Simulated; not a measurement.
## Fe15Co (Pm-3m)

The calculation used an electronic-structure code, DFT PBE, scalar-relativistic, plane waves, PAW.

Settings: cutoff 420 eV, Γ-centred mesh 6×6×6 on the computed 16-atom cell, Gaussian smearing of 0.10 eV; collinear spin from starting moments 2.56 2.51 2.51 2.51 2.46 2.46 2.46 2.59 2.59 2.59 2.59 2.59 2.59 2.59 2.59 1.96 μB.

The structure is relaxed at this level of theory with its symmetry kept. Whether it is the stable form of this composition wasn't checked.

Space group Pm-3m (No. 221). a = 5.675 Å, b = 5.675 Å, c = 5.675 Å, α = 90.00°, β = 90.00°, γ = 90.00°
| atom | site | symmetry | x | y | z |
| --- | --- | --- | --- | --- | --- |
| Fe | 1b | m-3m | 0.5000 | 0.5000 | 0.5000 |
| Fe | 3c | 4/mm.m | 0.5000 | 0.0000 | 0.5000 |
| Fe | 3d | 4/mm.m | 0.5000 | 0.0000 | 0.0000 |
| Fe | 8g | .3m | 0.2496 | 0.2496 | 0.2496 |
| Co | 1a | m-3m | 0.0000 | 0.0000 | 0.0000 |

```json
{
  "Space group": "Pm-3m (No. 221)",
  "Volume per atom": "11.42 Å³",
  "Formation energy from the elements' standard states (uncorrected)": "-0.008 eV/atom",
  "Kohn–Sham band gap": "none (metal)",
  "Density of states at the Fermi level": "14.14 states/eV per cell",
  "Löwdin character within 0.5 eV of the Fermi level": "Fe 3d 85 %, unprojected 5 %",
  "Bulk modulus": "179 GPa",
  "Its pressure derivative": "5.1",
  "Total moment": "35.68 μB per cell",
  "Site moments (μB; atoms counted from 1 over the whole cell)": "Fe (atom 1) 2.32, Fe (atom 2) 2.28, Fe (atom 3) 2.28, Fe (atom 4) 2.28, Fe (atom 5) 2.24, Fe (atom 6) 2.24, Fe (atom 7) 2.24, Fe (atom 8) 2.35, Fe (atom 9) 2.35, Fe (atom 10) 2.35, Fe (atom 11) 2.35, Fe (atom 12) 2.35, Fe (atom 13) 2.35, Fe (atom 14) 2.35, Fe (atom 15) 2.35, Co (atom 16) 1.78"
}
```

Only this magnetic start was tried.

Cost: 6 runs of about 78 core-minutes in all, on Intel Xeon Processor @ 2.50GHz (Skylake/Cascade Lake) (shared hosts).